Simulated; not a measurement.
# AgI (F-43m): convergence with wavefunction cutoff

Aim: find how far wavefunction cutoff must go before the results for AgI settle, at PBE. This setting moves, with any that are tied to it; all else stays.

All numbers are computed with an electronic-structure code; they aren't measurements. Logs are shortened: lines on timing, memory, paths and dates and some standing lists are left out, and cuts for length are marked.

## 1. The crystal as given

The structure is cubic, space group F-43m (No. 216). The conventional cell has a = 6.473 Å, b = 6.473 Å, c = 6.473 Å, α = 90.00°, β = 90.00°, γ = 90.00°. Around I (site symmetry -43m) lie 4 Ag at 2.80 Å. Around Ag (site symmetry -43m) lie 4 I at 2.80 Å.

Measurements of this composition are mostly on another form, of space group No. 229.

## 2. With wavefunction cutoff 400 eV

input.yaml reads:

```yaml
crystal:
  lattice:
    - [0.0, 3.2365, 3.2365]
    - [3.2365, 0.0, 3.2365]
    - [3.2365, 3.2365, 0.0]
  atoms:
    - { symbol: I, position: [0.75, 0.75, 0.75] }
    - { symbol: Ag, position: [0.0, 0.0, 0.0] }
hamiltonian:
  xc: pbe
  pseudopotentials: { kind: nc, accuracy: standard }
kpoints:
  mp_grid: { grid: [6, 6, 6] }
scf:
  occupations: { method: fermi_dirac, width: 0.05 }
output:
  forces: true
  stress: true
  eigenvalues: true
basis:
  ecutwfc: "400 eV"
```

Potentials or basis: PseudoDojo standard (PBE files).

Launch:

```sh
$ dft run input.yaml --threads 2 --pin off --max-ram 5632MiB --backend cpu --events-out ev --progress --plain --runs-dir out
```

Run time: 0.56 s. Hardware: 2 threads of Intel Xeon Platinum 8559C (Emerald Rapids), shared host; peak memory 0.32 GiB.

Results:

* Free energy: -4534.4044 eV
* Pressure: 1.4 GPa
* Band gap on the k mesh: 1.24 eV, direct

## 3. With wavefunction cutoff 500 eV

input.yaml: that of step 2 with these lines changed.

```diff
@@ -20,2 +20,2 @@
 basis:
-  ecutwfc: "400 eV"
+  ecutwfc: "500 eV"
```

Potentials or basis: PseudoDojo standard (PBE files).

Launch:

```sh
$ dft run input.yaml --threads 2 --pin off --max-ram 5632MiB --backend cpu --events-out ev --progress --plain --runs-dir out
```

Run time: 0.72 s. Hardware: 2 threads of Intel Xeon Platinum 8559C (Emerald Rapids), shared host; peak memory 0.35 GiB.

What came out:

```
Free energy            : -4556.4672 eV
Pressure               : 1.7 GPa
Band gap on the k mesh : 1.36 eV, direct
```

## 4. With wavefunction cutoff 600 eV

input.yaml: that of step 3 with these lines changed.

```diff
@@ -20,2 +20,2 @@
 basis:
-  ecutwfc: "500 eV"
+  ecutwfc: "600 eV"
```

Launch:

```sh
$ dft run input.yaml --threads 2 --pin off --max-ram 5632MiB --backend cpu --events-out ev --progress --plain --runs-dir out
```

It took 0.81 s on 2 threads of Intel Xeon Platinum 8559C (Emerald Rapids), shared host; peak memory 0.37 GiB.

Results:

```yaml
Free_energy: -4565.5845 eV
Pressure: 2.0 GPa
Band_gap_on_the_k_mesh: 1.34 eV, direct
```

## 5. With wavefunction cutoff 700 eV

input.yaml: that of step 4 with these lines changed.

```diff
@@ -20,2 +20,2 @@
 basis:
-  ecutwfc: "600 eV"
+  ecutwfc: "700 eV"
```

Launch:

```sh
$ dft run input.yaml --threads 2 --pin off --max-ram 5632MiB --backend cpu --events-out ev --progress --plain --runs-dir out
```

Run time: 1.1 s. Hardware: 2 threads of Intel Xeon Platinum 8559C (Emerald Rapids), shared host; peak memory 0.34 GiB.

Results:

| Property | Result |
| --- | --- |
| Free energy | -4569.1712 eV |
| Pressure | 2.1 GPa |
| Band gap on the k mesh | 1.34 eV, direct |

## 6. With wavefunction cutoff 850 eV

input.yaml: that of step 5 with these lines changed.

```diff
@@ -20,2 +20,2 @@
 basis:
-  ecutwfc: "700 eV"
+  ecutwfc: "850 eV"
```

Potentials or basis: PseudoDojo standard (PBE files).

Launch:

```sh
$ dft run input.yaml --threads 2 --pin off --max-ram 5632MiB --backend cpu --events-out ev --progress --plain --runs-dir out
```

It took 1.2 s on 2 threads of Intel Xeon Platinum 8559C (Emerald Rapids), shared host; peak memory 0.38 GiB.

Results (log left out):

```
Free energy            : -4570.6383 eV
Pressure               : 2.1 GPa
Band gap on the k mesh : 1.34 eV, direct
```

## 7. With wavefunction cutoff 1000 eV

input.yaml: that of step 6 with these lines changed.

```diff
@@ -20,2 +20,2 @@
 basis:
-  ecutwfc: "850 eV"
+  ecutwfc: "1000 eV"
```

Launch:

```sh
$ dft run input.yaml --threads 2 --pin off --max-ram 5632MiB --backend cpu --events-out ev --progress --plain --runs-dir out
```

Run time: 1.5 s. Hardware: 2 threads of Intel Xeon Platinum 8559C (Emerald Rapids), shared host; peak memory 0.41 GiB.

Results (log left out):

```yaml
Free_energy: -4570.8504 eV
Pressure: 2.1 GPa
Band_gap_on_the_k_mesh: 1.33 eV, direct
```

## 8. With wavefunction cutoff 1200 eV

input.yaml: that of step 7 with these lines changed.

```diff
@@ -20,2 +20,2 @@
 basis:
-  ecutwfc: "1000 eV"
+  ecutwfc: "1200 eV"
```

Launch:

```sh
$ dft run input.yaml --threads 2 --pin off --max-ram 5632MiB --backend cpu --events-out ev --progress --plain --runs-dir out
```

Wall time 2 s (2 threads of Intel Xeon Platinum 8559C (Emerald Rapids), shared host); peak memory 0.46 GiB.

It converged, with:

```
Free energy            : -4570.8671 eV
Pressure               : 2.1 GPa
Band gap on the k mesh : 1.33 eV, direct
```

## 9. With wavefunction cutoff 1400 eV

input.yaml: that of step 8 with these lines changed.

```diff
@@ -20,2 +20,2 @@
 basis:
-  ecutwfc: "1200 eV"
+  ecutwfc: "1400 eV"
```

Potentials or basis: PseudoDojo standard (PBE files).

Launch:

```sh
$ dft run input.yaml --threads 2 --pin off --max-ram 5632MiB --backend cpu --events-out ev --progress --plain --runs-dir out
```

Wall time 2.5 s (2 threads of Intel Xeon Platinum 8559C (Emerald Rapids), shared host); peak memory 0.52 GiB.

The run converged. Its results:

| Property | Result |
| --- | --- |
| Free energy | -4570.8674 eV |
| Pressure | 2.1 GPa |
| Band gap on the k mesh | 1.33 eV, direct |

## 10. With wavefunction cutoff 1700 eV

input.yaml: that of step 9 with these lines changed.

```diff
@@ -20,2 +20,2 @@
 basis:
-  ecutwfc: "1400 eV"
+  ecutwfc: "1700 eV"
```

Potentials or basis: PseudoDojo standard (PBE files).

Launch:

```sh
$ dft run input.yaml --threads 2 --pin off --max-ram 5632MiB --backend cpu --events-out ev --progress --plain --runs-dir out
```

What it wrote:

```text
Warning: RAYON_NUM_THREADS=2 ignored (pool sized by the plan → 2); use --threads N
Engine: dft, x86_64-unknown-linux-gnu
Pseudopotentials: kind: nc
Pseudopotential: I, nc, valence charge 7, recommended cutoff 952.398519 eV (normal), I.nc.paw (PseudoDojo's, or run here from an input of PseudoDojo's; its table is named by hamiltonian.pseudopotentials.accuracy)
Pseudopotential: Ag, nc, valence charge 19, recommended cutoff 1115.666836 eV (normal), Ag.nc.paw (PseudoDojo's, or run here from an input of PseudoDojo's; its table is named by hamiltonian.pseudopotentials.accuracy)
Functional definition: PBE
  parameter kappa = 0.804
  parameter beta = 0.06672455060314922
  exchange = pbe_x(kappa = kappa, mu = beta*pi^2/3)
  correlation = pbe_c(beta = beta)
Crystal: 2 atoms, lattice volume = 67.804 Å³
Basis set: ecut = 1700 eV, 10849 PW (Γ), exchange–correlation on 128×128×128 points (8 copies of the dense FFT grid, shifted against one another)
Bands: 17, of which v1, the nominal top of the filled ones, is band 13 counted from 1 (12 counted from 0)
Symmetry: 24 space group operations
Space group: F-43m (ITA 216), of the structure as read, at distance tolerance 4.1e-5 Å
k-points: 16 of 216 (time reversal used)
Non-local potential: I, projectors of the file, l = 0: 2, l = 1: 2, l = 2: 2, l = 3: 2
Non-local potential: Ag, projectors of the file, l = 0: 2, l = 1: 2, l = 2: 2
Initial density: superposition of atomic densities (chi_scale 0.1, normalization cell, long waves kept (reshape's long-wave potential 0.00 eV rms))
Initial wavefunctions: pseudopotential atomic-orbital guess
Functional: x = pbe(κ = 0.804, μ = 0.2195149727645171), c = pbe(β = 0.06672455060314922)
SCF iter   1: F=—  HF=-4571.002125 eV  |F-HF|=—  |Δ(HF+E_count)|=         —  Δρ=2.45e-2  dr2=4.67e-1  ethr=3.10e-3  ⟨swp⟩=5.9  Hψ=1532  notcnv=0
preconditioner: auto → none  [insulator: Δε(μ)=1.331 eV  Ē_g=9.984 eV  σ=0.050 eV  W_gap=1.00  n_scr=14 (ndim 8)  ℏωp=19.1 eV  f_vac=0.116  D(μ)=0.00/eV (n_scr^D=0)  ε∞_Penn≈4.7]
SCF iter   2: F=—  HF=-4570.900962 eV  |F-HF|=—  |Δ(HF+E_count)|=   1.01e-1  Δρ=1.43e-2  dr2=1.27e-1  ethr=1.80e-3  ⟨swp⟩=3.8  Hψ=736  notcnv=0
SCF iter   3: F=—  HF=-4570.867253 eV  |F-HF|=—  |Δ(HF+E_count)|=   3.37e-2  Δρ=3.80e-3  dr2=6.53e-3  ethr=4.88e-4  ⟨swp⟩=3.0  Hψ=535  notcnv=0
SCF iter   4: F=—  HF=-4570.867451 eV  |F-HF|=—  |Δ(HF+E_count)|=   1.98e-4  Δρ=9.29e-4  dr2=3.35e-4  ethr=2.51e-5  ⟨swp⟩=2.5  Hψ=572  notcnv=0
SCF iter   5: F=—  HF=-4570.867563 eV  |F-HF|=—  |Δ(HF+E_count)|=   1.12e-4  Δρ=1.77e-4  dr2=9.80e-6  ethr=1.29e-6  ⟨swp⟩=2.4  Hψ=446  notcnv=0
SCF iter   6: F=—  HF=-4570.867691 eV  |F-HF|=—  |Δ(HF+E_count)|=   1.28e-4  Δρ=2.74e-5  dr2=5.67e-7  ethr=3.77e-8  ⟨swp⟩=2.0  Hψ=440  notcnv=0
SCF iter   7: F=-4570.867691 eV  HF=-4570.867691 eV  |F-HF|=7.24e-10  |Δ(HF+E_count)|=   6.26e-8  Δρ=4.02e-6  dr2=4.85e-9  ethr=3.85e-10  ⟨swp⟩=8.5  Hψ=1664  notcnv=0
SCF 1 converged in 7 iterations: F = -4570.867691 eV  dr2 = 4.85e-9
SCF converged after 7 iterations
Free energy (F): -4570.867691 eV
Harris-Foulkes:  -4570.867691 eV  (|F-HF|=7.24e-10)
Internal energy: -4570.867691 eV  (E = F + TS)
E sigma→0 (E₀):  -4570.867691 eV
Entropy (-TS):   -0.000000 eV (-0.000 meV/atom)
Fermi energy:    6.472395 eV
--- Per-component energies (eV) ---
  E_band       = -427.821551
  E_kinetic    = 1533.793119
  E_local      = -4727.770159  (includes V_loc(G=0)·N_el)
  E_nonlocal   = -0.727501
  E_hartree    = 1691.111365
  E_xc         = -739.140792
  E_vxc        = -615.335402  (∫ρ·V_xc dr)
  E_ewald      = -2328.133723
  E_smearing   = -0.000000  (= −TS)
  E_closure    = 0.000000  (closes the sum)
  Σ components = -4570.867691   (vs F -4570.867691, Δ=0.00e0)
--- Forces (eV/Å), atoms counted from 1 ---
  atom   1  I      0.00000000    -0.00000000     0.00000000
  atom   2  Ag    -0.00000000     0.00000000    -0.00000000
  max |Σ_I F_I| component: 3.15e-16 eV/Å
--- Stress (GPa, compression-positive) ---
        2.124882      -0.000000      -0.000000
        0.000000       2.124882       0.000000
       -0.000000       0.000000       2.124882
  P = ⅓ Tr σ = 2.1249 GPa (21.249 kbar)
--- Band table (eV; the first three rows and the last of 16) ---
  k-point 0: bands = ["-84.8618", "-48.3718", "-48.3718", "-48.3718", "-7.0940", "1.4974", "1.4974", "1.4974", "2.6633", "2.6633", "5.7751", "5.7751", "5.7751", "7.1087", "11.5293", "11.5293", "11.5293"]
  k-point 1: bands = ["-84.8618", "-48.3719", "-48.3718", "-48.3718", "-7.0224", "1.4613", "1.5440", "1.5440", "2.6582", "2.6582", "4.7321", "5.5850", "5.5850", "8.0006", "11.2802", "11.8108", "11.8108"]
  k-point 2: bands = ["-84.8618", "-48.3721", "-48.3718", "-48.3718", "-6.8730", "1.4727", "1.6321", "1.6321", "2.6714", "2.6714", "3.4343", "5.2213", "5.2213", "8.5168", "12.0527", "12.0527", "12.0852"]
  k-point 15: bands = ["-84.8618", "-48.3721", "-48.3720", "-48.3719", "-6.6955", "1.4167", "1.8886", "2.0063", "2.6549", "2.9217", "2.9223", "3.6966", "4.0867", "10.2603", "10.3306", "13.0935", "13.2557"]
```

It took 3.5 s on 2 threads of Intel Xeon Platinum 8559C (Emerald Rapids), shared host; peak memory 0.58 GiB.

Results:

| Quantity | Value |
| --- | --- |
| Free energy | -4570.8677 eV |
| Pressure | 2.1 GPa |
| Band gap on the k mesh | 1.33 eV, direct |

## 11. The series at a glance

| wavefunction cutoff | energy less the tightest run, at zero smearing (meV/atom) | pressure (GPa) | gap on the mesh (eV) | SCF cycles | CPU time (s) | peak memory (GiB) |
| --- | --- | --- | --- | --- | --- | --- |
| 400 eV | 18231.65 | 1.36 | 1.237 | 8 | 1 | 0.32 |
| 500 eV | 7200.25 | 1.67 | 1.362 | 8 | 1.3 | 0.35 |
| 600 eV | 2641.61 | 1.99 | 1.337 | 7 | 1.5 | 0.37 |
| 700 eV | 848.23 | 2.11 | 1.337 | 7 | 2 | 0.34 |
| 850 eV | 114.67 | 2.10 | 1.336 | 7 | 2.4 | 0.38 |
| 1000 eV | 8.66 | 2.12 | 1.334 | 7 | 2.9 | 0.41 |
| 1200 eV | 0.30 | 2.13 | 1.334 | 7 | 3.9 | 0.46 |
| 1400 eV | 0.14 | 2.13 | 1.334 | 7 | 4.8 | 0.52 |
| 1700 eV | 0.00 | 2.12 | 1.334 | 7 | 6.7 | 0.58 |

Against the tightest run, the energy stays within 1 meV/atom from 1200 eV on; the pressure stays within 0.1 GPa from 700 eV on; the gap on the mesh stays within 0.01 eV from 600 eV on. The tightest run that finished is the yardstick and may itself not be fully converged.

Caveats: spin-orbit coupling is left out, which moves the levels of the heavy elements.
